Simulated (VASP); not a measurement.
Li2Se, 3 atoms in the cell. The structure is cubic, space group Fm-3m (No. 225). Conventional cell: a = 6.005 Å, b = 6.005 Å, c = 6.005 Å, α = 90.00°, β = 90.00°, γ = 90.00°. Se (site symmetry m-3m) is surrounded by 8 Li at 2.60 Å. Li (site symmetry -43m) is surrounded by 4 Se at 2.60 Å. 

* Program: VASP 6.6.1
* Task: relaxation of cell and atoms
* Functional: BLYP
* Dispersion: D4
* Potentials or basis: VASP PAW PBE potentials, release 64 (Se, Li_sv)
* Cutoff: 600 eV
* k mesh: 8 × 8 × 8
* Occupations: fermi-dirac, width 0.05 eV
* Spin: no spin polarisation
* Further INCAR settings: ALGO = Fast; EDIFF = 1e-07; IBRION = 2; EDIFFG = -0.005; NSW = 40; ISIF = 3

Potentials or basis: VASP PAW PBE potentials, release 64 (Se, Li_sv).

Command:

```bash
$ cat potpaw_PBE.64/Se/POTCAR potpaw_PBE.64/Li_sv/POTCAR > POTCAR
$ mpirun -np 1 vasp_std > vasp.out
```

Hardware: 1 thread of Intel(R) Xeon(R) Platinum 8488C (Sapphire Rapids), on a shared host.

Question: How long does it take, and how much memory?

Answer: It took 2.5 min on 1 thread of Intel(R) Xeon(R) Platinum 8488C (Sapphire Rapids), on a shared host, peak memory 0.22 GiB. Counts: scf iterations 66, k points 29, ion steps 4.
